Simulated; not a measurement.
**ThSb: levels along high-symmetry lines**

```
CELL_PARAMETERS angstrom
0.00000 3.15900 3.15900
3.15900 0.00000 3.15900
3.15900 3.15900 0.00000
ATOMIC_POSITIONS crystal
Th 0.00000 0.00000 0.00000
Sb 0.50000 0.50000 0.50000
```

Atom numbers follow the list: Th1, Sb2.

The cell is COD entry 9008745, as deposited and not checked against the literature; nothing was relaxed.

Spin–orbit coupling is left out, though it moves levels of the heavy atoms by tenths of an eV or more.

These are results of an electronic-structure code, DFT, PBE, all-electron LAPW, scalar-relativistic, not measurements.

Sampling and basis: a Γ-centred 10×10×10 k mesh, Fermi–Dirac smearing of 0.05 eV, basis error target 0.5 meV/atom, no spin polarisation.

Points in fractions of the reciprocal vectors of this cell: Γ (0, 0, 0), X (0.5, 0, 0.5), U (0.625, 0.25, 0.625), K (0.375, 0.375, 0.75), L (0.5, 0.5, 0.5), W (0.5, 0.25, 0.75). The path joins them by straight lines in the order Γ–X–U–K–Γ–L–W–X; legs that retrace an earlier one aren't tabulated. Energies are in eV from the Fermi level.

Question: Metal or insulator at this level of theory?

Answer: No gap opens: metallic or semimetallic.

Question: Tabulate bands 24 to 30, counted from the lowest band of the run, along the path.

Answer: 
| k (1/Å) | point | band 24 | band 25 | band 26 | band 27 | band 28 | band 29 | band 30 |
| --- | --- | --- | --- | --- | --- | --- | --- | --- |
| 0.00 | Γ | -1.20 | -1.20 | -1.20 | -0.02 | -0.02 | -0.02 | 0.90 |
| 0.25 |  | -2.50 | -1.43 | -1.43 | -0.50 | 0.47 | 0.47 | 0.96 |
| 0.50 |  | -3.60 | -1.59 | -1.59 | -1.15 | 1.12 | 1.14 | 1.14 |
| 0.75 |  | -3.14 | -1.61 | -1.51 | -1.51 | 1.28 | 1.40 | 1.46 |
| 0.99 | X | -2.36 | -1.77 | -1.43 | -1.43 | 1.34 | 1.41 | 1.54 |
| 1.08 |  | -2.37 | -1.95 | -1.51 | -1.31 | 1.33 | 1.40 | 1.53 |
| 1.17 |  | -2.40 | -2.34 | -1.71 | -1.10 | 1.30 | 1.37 | 1.51 |
| 1.26 |  | -2.80 | -2.43 | -1.98 | -0.81 | 1.26 | 1.31 | 1.49 |
| 1.35 | U | -3.28 | -2.47 | -2.26 | -0.44 | 1.19 | 1.24 | 1.47 |
| 1.50 |  | -3.51 | -2.50 | -2.43 | -0.04 | 0.93 | 1.33 | 1.46 |
| 1.65 |  | -3.63 | -2.52 | -2.50 | 0.48 | 0.50 | 1.39 | 1.45 |
| 1.80 |  | -3.51 | -2.50 | -2.43 | -0.04 | 0.93 | 1.33 | 1.46 |
| 1.96 | K | -3.28 | -2.47 | -2.26 | -0.44 | 1.19 | 1.24 | 1.47 |
| 2.22 |  | -4.24 | -2.83 | -2.47 | 0.82 | 0.84 | 0.88 | 1.37 |
| 2.48 |  | -3.82 | -2.72 | -2.17 | 0.34 | 0.46 | 1.12 | 1.24 |
| 2.75 |  | -2.36 | -1.94 | -1.58 | -0.02 | 0.11 | 0.45 | 1.08 |
| 3.01 | Γ | -1.20 | -1.20 | -1.20 | -0.02 | -0.02 | -0.02 | 0.90 |
| 3.23 |  | -2.00 | -1.66 | -1.66 | -0.04 | 0.17 | 0.17 | 1.20 |
| 3.44 |  | -3.34 | -2.37 | -2.37 | 0.03 | 0.59 | 0.59 | 1.51 |
| 3.66 |  | -4.48 | -2.88 | -2.88 | 0.39 | 1.01 | 1.01 | 1.64 |
| 3.87 | L | -4.98 | -3.05 | -3.05 | 0.69 | 1.18 | 1.18 | 1.68 |
| 4.05 |  | -4.78 | -2.96 | -2.93 | 0.64 | 1.04 | 1.18 | 1.62 |
| 4.22 |  | -4.25 | -2.73 | -2.69 | 0.54 | 0.70 | 1.25 | 1.52 |
| 4.40 |  | -3.63 | -2.52 | -2.50 | 0.48 | 0.50 | 1.39 | 1.45 |
| 4.57 | W | -3.32 | -2.46 | -2.46 | 0.50 | 0.50 | 1.46 | 1.46 |
| 4.70 |  | -3.09 | -2.46 | -2.40 | -0.03 | 0.91 | 1.43 | 1.49 |
| 4.82 |  | -2.49 | -2.42 | -2.25 | -0.58 | 1.18 | 1.40 | 1.51 |
| 4.95 |  | -2.38 | -2.00 | -1.78 | -1.10 | 1.31 | 1.40 | 1.53 |
| 5.07 | X | -2.36 | -1.77 | -1.43 | -1.43 | 1.34 | 1.41 | 1.54 |

Time and hardware: the run behind this (2 atoms in its input) took 26 s of wall time on one thread (processor not recorded). The program was a development build.
